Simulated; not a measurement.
Runs of the program on LaN. The structure is tetragonal, space group P4/nmm (No. 129). The conventional cell has a = 4.458 Å, b = 4.458 Å, c = 3.756 Å, α = 90.00°, β = 90.00°, γ = 90.00°. La (site symmetry 4mm) is surrounded by 4 N at 2.44 Å. N (site symmetry -4m2) has 4 La at 2.44 Å as nearest neighbours. The cell comes from a database or a generator and needn't be the stable form of this composition.

| task | level | cell | k mesh | cutoff (eV) | points for each segment of the path | gap on the mesh (eV) | pressure (GPa) | largest force (eV/Å) |
| --- | --- | --- | --- | --- | --- | --- | --- | --- |
| band structure | r2SCAN | as given | 6 × 6 × 7 | 500 | 14 | 2.01 | -0.9 | 0.02 |
| relaxation of cell and atoms | PBE0 | relaxed | 4 × 4 × 4 | 420 | - | 3.10 | 0.0 | - |
| band structure | LDA | as given | 6 × 6 × 7 | 420 | 14 | 1.63 | -6.7 | (a) |
| band structure | PBEsol | as given | 6 × 6 × 7 | 420 | 14 | 1.63 | -4.1 | (b) |

Alike in all rows: potentials or basis built-in PAW; no spin polarisation; smearing fermi-dirac 0.05 eV.

Task: Fill in the values left out.

Result: (a) 0.24; (b) 0.15.

Caveats: spin-orbit coupling is left out, which moves the levels of the heavy elements; the PAW data sets come from PBE, with cores solved anew for the run's functional, which leaves a small shift of forces and pressure; the magnetic or orbital state may not be the lowest (some runs); the plane-wave basis is chosen anew once the cell has moved, so the energies of steps on either side of that aren't comparable (some runs).

A k mesh can miss the band edges, and the runs leave out spin-orbit coupling on La.

Runs at the PBE level aren't shown here.

Wall-clock times with 4 atoms in the input: PBEsol band structure, 11 s on one thread; LDA band structure, 16 s on one thread; r2SCAN band structure, 32 s on one thread; PBE0 cell relaxation, 3.4 min on 2 threads. They ran on Intel Xeon at 2.3 GHz or Intel Xeon at 2.7 GHz. The times give a sense of scale, and aren't a controlled comparison. The hosts were shared, so the times are rough. The program was a development build.
